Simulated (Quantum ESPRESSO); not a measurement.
## PtS under changes of volume

One of the cells (18.672 Å³/atom); the others are scaled copies at fixed shape and fractional positions:

```
Pt S
1.0
     3.49446    0.00000    0.00000
     0.00000    3.49446    0.00000
     0.00000    0.00000    6.11629
Pt S
2 2
Cartesian
  0.0000 1.7472 0.0000
  1.7472 0.0000 3.0581
  0.0000 0.0000 1.5291
  0.0000 0.0000 4.5872
```

The cell comes from a database or a generator and needn't be the stable form of this composition.

* Program: Quantum ESPRESSO 7.5
* Functional: r2SCAN
* Potentials or basis: SG15 PBE 1.2
* Cutoff: 952 eV
* Density cutoff: 3810 eV
* k mesh: 4 × 4 × 3
* Occupations: fermi-dirac, width 0.05 eV
* Spin: no spin polarisation

| volume (Å³/atom) | energy over the lowest point (meV/atom) | pressure (GPa) | gap on the mesh (eV) |
| --- | --- | --- | --- |
| 17.552 | ? | ? | ? |
| 17.925 | 17.45 | 7.2 | 0.94 |
| 18.298 | 4.61 | 3.5 | 0.84 |
| 18.672 | 0.00 | 0.2 | 0.74 |
| 19.045 | 2.63 | -2.7 | 0.65 |
| 19.419 | 11.73 | -5.3 | 0.57 |
| 19.792 | 26.56 | -7.6 | 0.49 |

Problem. What does the run at 17.552 Å³/atom give?

Solution. Energy over the lowest point 39.52 meV/atom; pressure 11.4 GPa; gap on the mesh 1.05 eV.

Worked out: A Birch-Murnaghan fit of order 3 (a polynomial in V^(-2/3)) to the other rows has its minimum at 18.72 Å³/atom with B0 = V·E''(V) = 154 GPa and B' = 5.0 at fixed shape and positions, which overstates the stiffness. It gives 39.49 meV/atom at 17.552 Å³/atom, against the run's 39.52, and -dE/dV = 11.6 GPa, against 11.4. A straight line through the other rows of the gap, of slope -4.54 eV per unit of ln V (its deformation potential), extrapolates to 1.03 eV, against the run's 1.05.

Energies are extrapolated to zero smearing.

Caveats: all runs use coarse meshes; the potentials were made for another functional, which shifts forces and pressure; spin-orbit coupling is left out, which moves the levels of the heavy elements; an odd mesh through Γ misses points on the zone boundary, where band edges often lie.

Run times: 7 timed runs behind this (r2SCAN single point; inputs of 4 atoms) took 95 s to 1.8 min of wall time each (median 1.7 min), on 2 MPI ranks of Intel Xeon Platinum 8259CL (Skylake/Cascade Lake). Launch command: `OMP_NUM_THREADS=1 mpirun -n 2 pw.x -nk 2 -in pw.in > pw.out`. The hosts were shared, so the times are rough.
